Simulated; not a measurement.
## What DFT gives for GaAgTe₂

```xyz
8
Lattice="0.0000 6.3158 0.0000 6.3158 0.0000 0.0000 3.1579 3.1579 -5.9964" Properties=species:S:1:pos:R:3 pbc="T T T"
Ag    0.0000    0.0000    0.0000
Ag    3.1579    6.3158   -2.9982
Te    4.8000    4.7369   -4.4973
Te    1.5790    4.6737   -1.4991
Te    7.8316    7.8948   -4.4973
Te    4.7369    1.6421   -1.4991
Ga    3.1579    3.1579    0.0000
Ga    6.3158    3.1579   -2.9982
```

The numbers come from plane-wave PAW DFT: PBE, no spin polarisation, 420 eV, 5×5×5 Γ-centred k points, fermi-dirac occupations (width 0.1 eV). Nothing was relaxed.

What is the character of the valence top and the conduction bottom?

Within 0.7 eV of the edges, the states project mainly on Te p (76 %) and Ag d (16 %) below the gap and on Te p (34 %), Ga s (28 %) and Te s (17 %) above it.

Give the Bader charges.

Bader charges in e: Ga +0.63, Ag +0.06, Te -0.34. In the mean Ga gives up most and Te takes most.

Describe some of the short contacts.

Te–Ga at 2.65 Å: least valence density 0.41 e/Å³ and ELF 0.62 there. Ag–Te at 2.73 Å: least valence density 0.37 e/Å³ and ELF 0.29 there. These are pseudo-fields; inside the PAW spheres they differ from the all-electron ones.

Is it stable against the elements?

-0.27 eV an atom against the elements' usual phases (free molecules for gases, crystals otherwise, with no correction for O₂ or N₂), so it is bound against them; other compounds may still compete. Relaxing would lower it.

Is the cell too large or too small?

The pressure is 2.6 GPa (compression positive), so with the atoms held at these fractions the cell would first expand.

Which atom feels the largest force, and which way?

The largest is on Te3 (and as large on other atoms): 0.28 eV/Å, components (0.28, 0.00, 0.00). It makes 55° with the line to a nearest neighbour, Ga7 at 2.65 Å.

What is the band gap?

The gap is 0.27 eV, direct at the points sampled. A semilocal functional usually gives too small a gap.

Origin: a database entry at a rescaled volume. Caveats: no spin-orbit coupling, which can shift this gap by tenths of an eV; the gap is not wide against the smearing.

Time and hardware: the run behind this (8 atoms in its input) needed 2.2 min of wall time on one thread (processor not recorded). The program was a development build.
